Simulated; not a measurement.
Strain response of MgCu2

Method: DFT PBE, scalar-relativistic, plane waves, PAW. Settings: 420 eV cutoff, 10×10×10 k-mesh, Gaussian smearing of 0.10 eV, no spin polarisation.

Reference structure (relaxed):

```xyz
6
Lattice="0.0000 3.5218 3.5218 3.5218 0.0000 3.5218 3.5218 3.5218 0.0000" Properties=species:S:1:pos:R:3 pbc="T T T"
Mg    0.0000    0.0000    0.0000
Mg    1.7609    1.7609    1.7609
Cu    4.4023    4.4023    4.4023
Cu    4.4023    2.6414    2.6414
Cu    2.6414    2.6414    4.4023
Cu    2.6414    4.4023    2.6414
```

Deformation: biaxial strain in the a-b plane, with the length and tilt of c and the atoms relaxed, all within the symmetry that the strain leaves. Energies are extrapolated to zero smearing. Stress is positive in compression, on the Cartesian axes of the cell above.

```csv
strain (%),ΔE (meV/atom),a (Å),b (Å),c (Å),σxx (GPa),σyy (GPa),σzz (GPa),σyz (GPa),σxz (GPa),σxy (GPa)
-3.0,16.0,4.831,4.831,5.005,4.23,4.23,4.23,2.12,2.12,-2.12
-2.0,?,4.881,4.881,?,?,?,?,?,?,?
-1.0,?,4.931,4.931,?,?,?,?,?,?,?
+0.0,0.0,4.981,4.981,4.981,0.00,0.00,0.00,0.00,0.00,0.00
+1.0,1.5,5.030,5.030,4.973,-1.11,-1.11,-1.11,-0.56,-0.56,0.56
+2.0,5.9,5.080,5.080,4.967,-2.14,-2.14,-2.14,-1.07,-1.07,1.07
+3.0,13.1,5.130,5.130,4.963,-3.09,-3.09,-3.09,-1.55,-1.55,1.55
```

(1) Fill in the row at -2.0 %.

(2) Fill in the row at -1.0 %.

## Answers

(1) ΔE 6.7 meV/atom; c 4.997 Å; σxx 2.65 GPa; σyy 2.65 GPa; σzz 2.65 GPa; σyz 1.33 GPa; σxz 1.33 GPa; σxy -1.33 GPa.

(2) ΔE 1.6 meV/atom; c 4.989 Å; σxx 1.23 GPa; σyy 1.23 GPa; σzz 1.23 GPa; σyz 0.61 GPa; σxz 0.61 GPa; σxy -0.61 GPa.

Cost: 7 runs of about 8.3 core-minutes in all, on Intel Xeon 6975P-C (Granite Rapids) (shared hosts).